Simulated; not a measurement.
## Deforming TeRh

```yaml
crystal:
  lattice:
    - [3.99000, 0.00000, 0.00000]
    - [-1.99500, 3.45544, 0.00000]
    - [0.00000, 0.00000, 5.66000]
  atoms:
    - { symbol: Te, position: [0.33333, 0.66667, 0.25000] }
    - { symbol: Te, position: [0.66667, 0.33333, 0.75000] }
    - { symbol: Rh, position: [0.00000, 0.00000, 0.00000] }
    - { symbol: Rh, position: [0.00000, 0.00000, 0.50000] }
```

Atoms are numbered in the order listed.

The cell is COD entry 9008916, as deposited and not checked against the literature; nothing was relaxed.

Spin–orbit coupling is left out, though it moves levels of the heavy atoms by tenths of an eV or more.

These are results of DFT, PBEsol, PAW with the program's default frozen-core files, scalar-relativistic, not measurements.

Numerical set-up: a Γ-centred 10×10×6 k mesh, Fermi–Dirac smearing of 0.05 eV, cutoff 420 eV, no spin polarisation; the PAW files were made with PBE, and the program remakes their frozen cores for this functional.

The unchanged cell is at -0.22 GPa.

In a metal, stresses and small energies carry noise from the k mesh.

x, y and z are the Cartesian axes of the cell as listed; fractional coordinates follow a strain, and an engineering shear is twice the off-diagonal strain component.

Task: One change gave: energy change +3.4 meV/atom; stress change (xx, yy, zz, yz, xz, xy) 0.20, 0.15, 0.14, 0.87, 0.88, 1.19 GPa, compression positive; change of the force on Te1 (-0.146, -0.005, -0.014) eV/Å. Which change was it?
A. equal xy, yz and zx engineering shear strains of +2 %
B. equal xy, yz and zx engineering shear strains of +1 %
C. equal xy, yz and zx engineering shear strains of -1 %
D. equal xy, yz and zx engineering shear strains of -2 %

Result: D. For equal xy, yz and zx engineering shear strains of -1 %: energy change +0.8 meV/atom; stress change (xx, yy, zz, yz, xz, xy) 0.05, 0.04, 0.03, 0.40, 0.40, 0.57 GPa, compression positive; change of the force on Te1 (-0.069, -0.001, -0.003) eV/Å. For equal xy, yz and zx engineering shear strains of +1 %: energy change +0.7 meV/atom; stress change (xx, yy, zz, yz, xz, xy) 0.05, 0.04, 0.03, -0.35, -0.35, -0.51 GPa, compression positive; change of the force on Te2 (-0.061, 0.001, 0.003) eV/Å. For equal xy, yz and zx engineering shear strains of +2 %: energy change +2.9 meV/atom; stress change (xx, yy, zz, yz, xz, xy) 0.17, 0.15, 0.13, -0.65, -0.66, -0.97 GPa, compression positive; change of the force on Te1 (0.116, -0.004, -0.013) eV/Å.

Run times: 5 timed runs behind this (inputs of 4 atoms) took 20 to 51 s of wall time each (median 48 s), on one thread of AMD EPYC 9R45 (Zen 5) or Arm Neoverse V1. Launch command: `dft run input.yaml --threads 1 --pin off --max-ram 4096MiB --backend cpu --events-out ev --progress --plain --runs-dir out`. The hosts were shared, so the times are rough. The program was a development build.
